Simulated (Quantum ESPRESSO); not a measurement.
# ZrS2 (P-3m1) in Quantum ESPRESSO: settings compared, part 2 of 4

Quantum ESPRESSO 7.5.

## 3. Dielectric tensor, PBE

pw.in reads:

```
&CONTROL
  calculation = 'scf'
  prefix = 'pwscf'
  outdir = './tmp'
  pseudo_dir = './pseudo'
  tprnfor = .true.
  tstress = .true.
  disk_io = 'low'
/
&SYSTEM
  ibrav = 0
  nat = 3
  ntyp = 2
  ecutwfc = 66
  nbnd = 19
  occupations = 'smearing'
  smearing = 'fd'
  degauss = 0.00367493
/
&ELECTRONS
  conv_thr = 6d-10
  electron_maxstep = 120
  mixing_beta = 0.5
/
ATOMIC_SPECIES
Zr    91.2240 Zr.upf
S     32.0600 S.upf
CELL_PARAMETERS angstrom
   3.6913825498    0.0000000000    0.0000000000
  -1.8456912749    3.1968310632    0.0000000000
   0.0000000000    0.0000000000    6.0410770100
ATOMIC_POSITIONS crystal
Zr     0.0000000000    0.0000000000    0.0000000000
S      0.3333333333    0.6666666667    0.2379099700
S      0.6666666667    0.3333333333    0.7620900300
K_POINTS automatic
8 8 4 0 0 1
```

scf2.in reads:

```
&CONTROL
  calculation = 'scf'
  prefix = 'pwscf'
  outdir = './tmp'
  pseudo_dir = './pseudo'
  tprnfor = .true.
  tstress = .true.
  disk_io = 'low'
/
&SYSTEM
  ibrav = 0
  nat = 3
  ntyp = 2
  ecutwfc = 66
  nbnd = 19
  occupations = 'fixed'
/
&ELECTRONS
  conv_thr = 1d-13
  electron_maxstep = 120
  mixing_beta = 0.5
  startingpot = 'file'
  startingwfc = 'file'
/
ATOMIC_SPECIES
Zr    91.2240 Zr.upf
S     32.0600 S.upf
CELL_PARAMETERS angstrom
   3.6913825498    0.0000000000    0.0000000000
  -1.8456912749    3.1968310632    0.0000000000
   0.0000000000    0.0000000000    6.0410770100
ATOMIC_POSITIONS crystal
Zr     0.0000000000    0.0000000000    0.0000000000
S      0.3333333333    0.6666666667    0.2379099700
S      0.6666666667    0.3333333333    0.7620900300
K_POINTS automatic
8 8 4 0 0 1
```

ph.in reads:

```
dielectric of ZrS2
&INPUTPH
  prefix = 'pwscf'
  outdir = './tmp'
  tr2_ph = 1d-16
  fildyn = 'dyn'
  niter_ph = 60
  alpha_mix(1) = 0.7
  epsil = .true.
  trans = .false.
  zeu = .true.
/
0.0000000000 0.0000000000 0.0000000000
```

Potentials or basis: PseudoDojo 0.4.1 SR PBE standard.

Started as:

```sh
> OMP_NUM_THREADS=1 pw.x -in pw.in > pw.out
> OMP_NUM_THREADS=1 pw.x -in scf2.in > scf2.out
> OMP_NUM_THREADS=1 ph.x -in ph.in > ph.out
```

pw.out:

```text
This program is part of the open-source Quantum ESPRESSO suite
     for quantum simulation of materials; please cite
[... 9 lines left out ...]
     --------------------
     sticks:   dense  smooth     PW     G-vecs:    dense   smooth      PW
     Sum         889     889    253                34811    34811    5383

     Using Slab Decomposition

     bravais-lattice index     =            0
     lattice parameter (alat)  =       6.9757  a.u.
     unit-cell volume          =     481.0827 (a.u.)^3
     number of atoms/cell      =            3
     number of atomic types    =            2
     number of electrons       =        24.00
     number of Kohn-Sham states=           19
     kinetic-energy cutoff     =      66.0000  Ry
     charge density cutoff     =     264.0000  Ry
     scf convergence threshold =      6.0E-10
     mixing beta               =       0.5000
     number of iterations used =            8  plain     mixing
     Exchange-correlation= PBE
                           (   1   4   3   4   0   0   0)

     celldm(1)=   6.975702  celldm(2)=   0.000000  celldm(3)=   0.000000
     celldm(4)=   0.000000  celldm(5)=   0.000000  celldm(6)=   0.000000

     crystal axes: (cart. coord. in units of alat)
               a(1) = (   1.000000   0.000000   0.000000 )
               a(2) = (  -0.500000   0.866025   0.000000 )
               a(3) = (   0.000000   0.000000   1.636535 )

     reciprocal axes: (cart. coord. in units 2 pi/alat)
               b(1) = (  1.000000  0.577350 -0.000000 )
               b(2) = (  0.000000  1.154701  0.000000 )
[... 152 lines left out ...]
     ethr =  1.87E-11,  avg # of iterations =  2.4

     End of self-consistent calculation

          k = 0.0000 0.0000 0.0764 (  4313 PWs)   bands (ev):

   -42.5121 -20.5702 -20.4238 -20.4238  -6.0659  -4.7317   2.3792   3.7171
     3.7171   6.2188   6.3817   6.3817   8.0678   8.0678   8.9898  11.5233
    11.5233  12.3645  12.5050
[... 39 lines left out ...]
   -42.4973 -20.6344 -20.5238 -20.4695  -5.2324  -4.7636   2.4468   3.2096
     3.9665   4.4059   5.4743   5.8178   7.6219   9.5966   9.9374  11.6297
    11.7148  13.0678  13.7588

          k = 0.0000-0.5774 0.0764 (  4364 PWs)   bands (ev):

   -42.4947 -20.6694 -20.5157 -20.4773  -5.1472  -4.6933   2.2102   3.7747
     4.0207   4.2108   4.9750   5.3475   7.6620   9.7237   9.9850  12.0949
    12.4410  13.0706  14.3013

          k = 0.0000-0.5774 0.2291 (  4360 PWs)   bands (ev):

   -42.4947 -20.6693 -20.5158 -20.4773  -5.1915  -4.6357   2.1377   3.4687
     3.9427   4.2783   5.4830   5.5709   7.5470   9.7180   9.9843  11.8253
    12.4020  12.8596  13.7297

          k = 0.1250 0.2165 0.0764 (  4355 PWs)   bands (ev):
[... 115 lines left out ...]
   -42.4947 -20.6495 -20.5163 -20.4975  -5.1032  -4.7391   2.4148   3.3180
     4.0756   4.4031   4.9004   5.3753   8.0347   9.5325   9.8666  11.5095
    12.7197  13.1301  14.3298

     the Fermi energy is     6.9734 ev

!    total energy              =    -145.73174266 Ry
     estimated scf accuracy    <          5.9E-10 Ry
     smearing contrib. (-TS)   =      -0.00000007 Ry
     internal energy E=F+TS    =    -145.73174260 Ry

     The total energy is F=E-TS. E is the sum of the following terms:
     one-electron contribution =     -55.21301356 Ry
     hartree contribution      =      35.42672334 Ry
     xc contribution           =     -32.72835065 Ry
     ewald contribution        =     -93.21710173 Ry

     convergence has been achieved in  10 iterations

     Forces acting on atoms (cartesian axes, Ry/au):

     atom    1 type  1   force =     0.00000000    0.00000000    0.00000000
     atom    2 type  2   force =     0.00000000    0.00000000    0.00204887
     atom    3 type  2   force =     0.00000000    0.00000000   -0.00204887

     Total force =     0.002898     Total SCF correction =     0.000054

     Computing stress (Cartesian axis) and pressure

          total   stress  (Ry/bohr**3)                   (kbar)     P=        5.15
   0.00001061   0.00000000   0.00000000            1.56        0.00        0.00
   0.00000000   0.00001061   0.00000000            0.00        1.56        0.00
   0.00000000   0.00000000   0.00008373            0.00        0.00       12.32

=------------------------------------------------------------------------------=
   JOB DONE.
=------------------------------------------------------------------------------=
```

Run time: 8.3 min. Hardware: 1 thread of Arm Neoverse V1, shared host; peak memory 0.11 GiB.

Results:

| Property | Result |
| --- | --- |
| Free energy | -1982.7814 eV |
| Pressure | 0.5 GPa |
| Largest force | 0.053 eV/Å |
| Electronic dielectric tensor (diagonal) | 11.28, 11.28, 4.82 |
| Born charges (mean of the diagonal) | Zr +5.34; S -2.70 e |

Forces on the atoms (eV/Å):
```
Zr   0.000  0.000  0.000
S    0.000  0.000  0.053
S    0.000  0.000 -0.053
```

Levels at points of the mesh, in eV from the valence-band top:
| k point | band 8 | band 9 | band 10 | band 11 | band 12 | band 13 | band 14 | band 15 | band 16 | band 17 |
| --- | --- | --- | --- | --- | --- | --- | --- | --- | --- | --- |
| (0.00, 0.00, 0.12) | -2.66 | -2.66 | -0.16 | 0.00 | 0.00 | 1.69 | 1.69 | 2.61 | 5.14 | 5.14 |

Electronic dielectric tensor:
```
11.28  0.00  0.00
 0.00 11.28  0.00
 0.00  0.00  4.82
```

Born effective charge tensors (e):
atom 1, Zr
```
7.14 0.00 0.00
0.00 7.14 0.00
0.00 0.00 1.76
```
atom 2, S
```
-3.61  0.00  0.00
 0.00 -3.61  0.00
 0.00  0.00 -0.88
```
atom 3, S
```
-3.61  0.00  0.00
 0.00 -3.61  0.00
 0.00  0.00 -0.88
```

Caveat: the Born charges break their sum rule by 0.05 e, a sign of too thin a mesh; this functional lacks dispersion, which binds the layers, so the pressure and a relaxed spacing across them are unreliable.

## 4. Phonons, PBEsol

pw.in: that of step 3 with these lines changed.

```diff
@@ -13,3 +13,4 @@
   ntyp = 2
-  ecutwfc = 66
+  ecutwfc = 45
+  ecutrho = 360
   nbnd = 19
@@ -25,4 +26,4 @@
 ATOMIC_SPECIES
-Zr    91.2240 Zr.upf
-S     32.0600 S.upf
+Zr    91.2240 zr_pbesol_v1.uspp.F.UPF
+S     32.0600 s_pbesol_v1.4.uspp.F.UPF
 CELL_PARAMETERS angstrom
@@ -36,2 +37,2 @@
 K_POINTS automatic
-8 8 4 0 0 1
+6 6 4 0 0 1
```

relax.in reads:

```
&CONTROL
  calculation = 'vc-relax'
  prefix = 'pwscf'
  outdir = './tmp'
  pseudo_dir = './pseudo'
  tprnfor = .true.
  tstress = .true.
  disk_io = 'low'
  nstep = 40
  forc_conv_thr = 0.0001
  etot_conv_thr = 1d-06
/
&SYSTEM
  ibrav = 0
  nat = 3
  ntyp = 2
  ecutwfc = 45
  ecutrho = 360
  nbnd = 19
  occupations = 'smearing'
  smearing = 'fd'
  degauss = 0.00367493
/
&ELECTRONS
  conv_thr = 6d-10
  electron_maxstep = 120
  mixing_beta = 0.5
/
&IONS
  ion_dynamics = 'bfgs'
/
&CELL
  cell_dynamics = 'bfgs'
  press = 0
  press_conv_thr = 0.2
/
ATOMIC_SPECIES
Zr    91.2240 zr_pbesol_v1.uspp.F.UPF
S     32.0600 s_pbesol_v1.4.uspp.F.UPF
CELL_PARAMETERS angstrom
   3.6913825498    0.0000000000    0.0000000000
  -1.8456912749    3.1968310632    0.0000000000
   0.0000000000    0.0000000000    6.0410770100
ATOMIC_POSITIONS crystal
Zr     0.0000000000    0.0000000000    0.0000000000
S      0.3333333333    0.6666666667    0.2379099700
S      0.6666666667    0.3333333333    0.7620900300
K_POINTS automatic
6 6 4 0 0 1
```

scf2.in reads:

```
&CONTROL
  calculation = 'scf'
  prefix = 'pwscf'
  outdir = './tmp'
  pseudo_dir = './pseudo'
  tprnfor = .true.
  tstress = .true.
  disk_io = 'low'
/
&SYSTEM
  ibrav = 0
  nat = 3
  ntyp = 2
  ecutwfc = 45
  ecutrho = 360
  nbnd = 19
  occupations = 'fixed'
/
&ELECTRONS
  conv_thr = 1d-13
  electron_maxstep = 120
  mixing_beta = 0.5
  startingpot = 'file'
  startingwfc = 'file'
/
ATOMIC_SPECIES
Zr    91.2240 zr_pbesol_v1.uspp.F.UPF
S     32.0600 s_pbesol_v1.4.uspp.F.UPF
CELL_PARAMETERS angstrom
   3.6310581005    0.0000000000    0.0000000000
  -1.8155290502    3.1445885576    0.0000000000
   0.0000000000    0.0000000000    5.8772758902
ATOMIC_POSITIONS crystal
Zr     0.0000000000    0.0000000000    0.0000000000
S      0.3333333333    0.6666666667    0.2466379256
S      0.6666666667    0.3333333333    0.7533620744
K_POINTS automatic
6 6 4 0 0 1
```

ph.in: that of step 3 with these lines changed.

```diff
@@ -1,2 +1,2 @@
-dielectric of ZrS2
+phonons of ZrS2
 &INPUTPH
@@ -9,4 +9,2 @@
   epsil = .true.
-  trans = .false.
-  zeu = .true.
 /
```

dynmat.in reads:

```
&INPUT
  fildyn = 'dyn'
  asr = 'crystal'
  lperm = .true.
  filout = 'dynmat.disp'
  fileig = 'dynmat.eig'
/
```

dynmat_lo.in reads:

```
&INPUT
  fildyn = 'dyn'
  asr = 'crystal'
  filout = 'dynmat_lo.disp'
  fileig = 'dynmat_lo.eig'
  q(1) = 0
  q(2) = 0
  q(3) = 1
/
```

Potentials or basis: GBRV 1.5 PBEsol.

Started as:

```sh
> OMP_NUM_THREADS=1 pw.x -in pw.in > pw.out
> OMP_NUM_THREADS=1 pw.x -in relax.in > relax.out
> OMP_NUM_THREADS=1 pw.x -in scf2.in > scf2.out
> OMP_NUM_THREADS=1 ph.x -in ph.in > ph.out
> OMP_NUM_THREADS=1 dynmat.x -in dynmat.in > dynmat.out
> OMP_NUM_THREADS=1 dynmat.x -in dynmat_lo.in > dynmat_lo.out
```

pw.out:

```text
This program is part of the open-source Quantum ESPRESSO suite
     for quantum simulation of materials; please cite
[... 9 lines left out ...]
     --------------------
     sticks:   dense  smooth     PW     G-vecs:    dense   smooth      PW
     Sum        1201     595    187                55521    19591    3213

     Using Slab Decomposition

     bravais-lattice index     =            0
     lattice parameter (alat)  =       6.9757  a.u.
     unit-cell volume          =     481.0827 (a.u.)^3
     number of atoms/cell      =            3
     number of atomic types    =            2
     number of electrons       =        24.00
     number of Kohn-Sham states=           19
     kinetic-energy cutoff     =      45.0000  Ry
     charge density cutoff     =     360.0000  Ry
     scf convergence threshold =      6.0E-10
     mixing beta               =       0.5000
     number of iterations used =            8  plain     mixing
     Exchange-correlation= SLA  PW   PSX  PSC
                           (   1   4  10   8   0   0   0)

     celldm(1)=   6.975702  celldm(2)=   0.000000  celldm(3)=   0.000000
[... 310 lines left out ...]
     4.0026   4.3667   4.5799   5.2430   8.1768   9.2214   9.7415  11.3021
    12.4609  13.3550  14.5128

     the Fermi energy is     6.8783 ev

!    total energy              =    -147.49807350 Ry
     estimated scf accuracy    <          9.2E-12 Ry
     smearing contrib. (-TS)   =      -0.00000020 Ry
     internal energy E=F+TS    =    -147.49807330 Ry

     The total energy is F=E-TS. E is the sum of the following terms:
     one-electron contribution =     -55.21473704 Ry
     hartree contribution      =      35.27575073 Ry
     xc contribution           =     -34.34198527 Ry
     ewald contribution        =     -93.21710172 Ry

     convergence has been achieved in  11 iterations

     negative rho (up, down):  6.317E-02 0.000E+00

     Forces acting on atoms (cartesian axes, Ry/au):

     atom    1 type  1   force =     0.00000000    0.00000000    0.00000000
     atom    2 type  2   force =     0.00000000    0.00000000   -0.00649050
     atom    3 type  2   force =     0.00000000    0.00000000    0.00649050

     Total force =     0.009179     Total SCF correction =     0.000006

     Computing stress (Cartesian axis) and pressure

     negative rho (up, down):  6.317E-02 0.000E+00
          total   stress  (Ry/bohr**3)                   (kbar)     P=      -25.46
  -0.00021029  -0.00000000   0.00000000          -30.93       -0.00        0.00
  -0.00000000  -0.00021029   0.00000000           -0.00      -30.93        0.00
   0.00000000   0.00000000  -0.00009865            0.00        0.00      -14.51

=------------------------------------------------------------------------------=
   JOB DONE.
=------------------------------------------------------------------------------=
```

Wall time 16 min (1 thread of Arm Neoverse V1, shared host); peak memory 0.24 GiB.

Results:

```yaml
Free_energy: -2006.8368 eV
Relaxed_volume: 22.37 Å³/atom
Relaxed_cell: a = 3.631 Å, b = 3.631 Å, c = 5.877 Å, α = 90.00°, β = 90.00°, γ = 120.00°
Space_group_after_relaxing_to_0.05_Å: P-3m1 (No. 164)
Pressure_after_relaxing: 0.0 GPa
Electronic_dielectric_tensor_diagonal: 14.52, 14.52, 5.90
Born_charges_mean_of_the_diagonal: Zr +5.85; S -3.06 e
Highest_phonon_frequency_at_Γ_LO-TO_splitting_left_out: 323 cm⁻¹
Static_dielectric_tensor_diagonal: 70.74, 70.74, 6.61
```

The path:
```
step  energy change (eV)  largest force (eV/Å)  pressure (GPa)  volume (Å³)
   1              0.0000                0.1669           -2.55        71.29
   2             -0.0126                0.0084           -1.21        70.37
   3             -0.0175                0.1434            0.01        69.47
   4             -0.0187                0.1334            0.13        69.28
   5             -0.0199                0.0981            0.11        69.14
   6             -0.0207                0.0393            0.00        68.99
   7             -0.0209                0.0167           -0.06        68.92
   8             -0.0210                0.0028           -0.11        68.85
   9             -0.0212                0.0111           -0.15        68.71
  10             -0.0216                0.0230           -0.18        68.51
  11             -0.0220                0.0329           -0.20        68.24
  12             -0.0226                0.0396           -0.19        67.84
  13             -0.0232                0.0390           -0.14        67.28
  14             -0.0234                0.0257           -0.07        67.00
  15             -0.0234                0.0126           -0.04        67.03
  16             -0.0234                0.0003            0.00        67.11
  17             -0.0234                0.0001            0.00        67.11
```

Final structure:
```yaml
crystal:
  lattice:
    - [3.63106, 0.00000, 0.00000]
    - [-1.81553, 3.14459, 0.00000]
    - [0.00000, 0.00000, 5.87728]
  atoms:
    - { symbol: Zr, position: [0.00000, 0.00000, 0.00000] }
    - { symbol: S, position: [0.33333, 0.66667, 0.24664] }
    - { symbol: S, position: [0.66667, 0.33333, 0.75336] }
```

Levels at points of the mesh, in eV from the valence-band top:
```
           k point  band 9  band 10  band 11  band 12  band 13  band 14  band 15  band 16
(0.00, 0.00, 0.12)   -2.74    -0.19     0.00     0.00     1.61     1.61     2.46     5.09
```

Phonon frequencies in cm⁻¹ (negative: imaginary):
```
              q point                       frequencies
(0.000, 0.000, 0.000)  -2 -2 -2 148 148 250 250 312 323
```

Electronic dielectric tensor:
```
14.52  0.00  0.00
 0.00 14.52  0.00
 0.00  0.00  5.90
```

Born effective charge tensors (e):
atom 1, Zr
```
7.79 0.00 0.00
0.00 7.79 0.00
0.00 0.00 1.96
```
atom 2, S
```
-4.10  0.00  0.00
 0.00 -4.10  0.00
 0.00  0.00 -0.98
```
atom 3, S
```
-4.10  0.00  0.00
 0.00 -4.10  0.00
 0.00  0.00 -0.98
```

Optical modes at Γ, degenerate ones joined, polar ones without the macroscopic field:
```
cm⁻¹  components  symmetry  active in  IR intensity, summed ((D/Å)²/amu)
 148           2        Eu         IR                              77.01
 250           2        Eg      Raman                               0.00
 312           1       A1g      Raman                               0.00
 323           1       A2u         IR                               2.36
```

Zone-centre frequencies without and with the macroscopic field along z (cm⁻¹):
```
                optical modes in rising order
       without        148 148 250 250 312 323
with the field        148 148 250 250 312 342
```

Static dielectric tensor, electrons and zone-centre modes:
```
70.74  0.00  0.00
 0.00 70.74  0.00
 0.00  0.00  6.61
```

Caveat: the mesh is thin for the dielectric tensor, Born charges and intensities, which usually come out too large; the layers were relaxed without a dispersion term, so their spacing and the soft interlayer modes are unreliable; the Born charges break their sum rule by 0.26 e, a sign of too thin a mesh; this functional lacks dispersion, which binds the layers, so the pressure and a relaxed spacing across them are unreliable.

(Continued in part 3 of 4.)
